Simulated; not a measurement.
Computed with DFT PBE, scalar-relativistic, plane waves, PAW. Settings: cutoff 420 eV, Γ-centred meshes spaced at most about 0.3 Å⁻¹, and about 0.25 Å⁻¹ or finer for metals (2π included), Gaussian smearing. Spin is collinear in cells that carry moments; the others ran without spin or lost their moments.

These are static total energies at zero pressure.

Two relaxed structures of FeSi:

A. (no moments)

```xyz
2
Lattice="2.7591 0.0000 0.0000 0.0000 2.7591 0.0000 0.0000 0.0000 2.7591" Properties=species:S:1:pos:R:3 pbc="T T T"
Fe    0.0000    0.0000    0.0000
Si    1.3796    1.3796    1.3796
```

B. (parallel moments up to 0.8 μB)

```xyz
2
Lattice="2.7359 0.0000 0.0000 -1.3680 2.3694 0.0000 0.0000 0.0000 3.5050" Properties=species:S:1:pos:R:3 pbc="T T T"
Si    0.0000    0.0000    0.0000
Fe    1.3680    0.7898    1.7525
```

Problem. Which would you expect to be lower, and how large is the difference?

Solution. A is lower, by 155 meV/atom. A has the caesium chloride type, space group Pm-3m (No. 221), 10.5 Å³/atom and no gap on its mesh; B has the tungsten carbide type, space group P-6m2 (No. 187), 11.4 Å³/atom and no gap. Counting Si atoms around Fe (those within 1.25 times the shortest such distance or 1.15 times the sum of covalent radii, 1.27 where that leaves under three), A has Fe 8 and B has Fe 6. Their magnetic states differ too. The denser one is the lower, and pressure would at first widen the difference. In A, Fe has 8 Si at 2.39 Å and 6 Fe at 2.76 Å; around Si lie 8 Fe at 2.39 Å and 6 Si at 2.76 Å. In B, around Si lie 6 Fe at 2.36 Å and 6 Si at 2.74 Å; around Fe lie 6 Si at 2.36 Å and 6 Fe at 2.74 Å. Both come from invented guesses. The lowest form computed isn't among them: it has the FeSi (B20) type, space group P2_13 (No. 198), 11.0 Å³/atom, is reached from a measured cell (COD) and lies 27 meV/atom below the best shown. Checks on A: no imaginary mode at Γ (other wave vectors untested).

A magnetic state wasn't ruled out in cells without spin, among them Pm-3m. Another magnetic order may lie lower. Cells relaxed within their symmetry can be saddle points. Some structure types and database cells were kept out of the candidates from the start, so a known form may be missing.
